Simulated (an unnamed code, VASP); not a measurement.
# VN2 in VASP and in the unnamed code

```xyz
6
Lattice="-2.1465 2.1465 2.4569 2.1465 -2.1465 2.4569 2.1465 2.1465 -2.4569" Properties=species:S:1:pos:R:3 pbc="T T T"
V     0.0000    0.0000    1.2284
V     0.0000    0.0000    3.6853
N     2.6362    0.4897    0.0000
N     1.6567    0.4897    2.4569
N    -0.4897    1.6567    2.4569
N     0.4897    1.6567    0.0000
```

Alike in both runs: functional r2SCAN; k mesh 12 × 12 × 12; occupations gaussian, width 0.1 eV; no spin polarisation.

The unnamed code relaxed the structure, and its values are those at the end. VASP's run is a single point on that final structure, the one shown.

|  | VASP | unnamed code |
| --- | --- | --- |
| version | VASP 6.6.1 | unnamed code |
| potentials or method | VASP PAW PBE potentials, release 64 (V_sv, N) | scalar-relativistic, plane waves, PAW |
| plane-wave cutoff (eV) | 520 | 500 |
| valence electrons in the cell | 46 | 46 |

The unnamed code gave:

```
gap on the k mesh at the Fermi level (eV) : none
pressure (GPa)                            : 0.0
rms of the force components (eV/Å)        : 0.000
```

Question: Estimate VASP's values.

Answer: gap on the k mesh at the Fermi level (eV): none; pressure (GPa): 1.5; rms of the force components (eV/Å): 0.036.

A gap of «none» marks a metal or a gap that the smearing closes.

Caveats: the PAW data sets were made with another functional, which shifts forces and pressure a little (VASP); the run has no spin polarisation.

Cost of the runs:

|  | VASP | unnamed code |
| --- | --- | --- |
| wall time | not given | 167 s |
| run on | 1 core | 1 thread |
| processor | Intel Xeon 6975P-C (Granite Rapids) | Arm Neoverse V1 |
| launch command | `mpirun -np 1 vasp_std > vasp.out` | `dft run input.yaml --threads 1 --pin off --max-ram 2560MiB --backend cpu --events-out ev --progress --plain --runs-dir out` |

Each run was timed once on a shared host, so it is rough. The unnamed code's time covers its whole relaxation, of 6 steps. The unnamed code was a development build. These times show the scale of the cost.
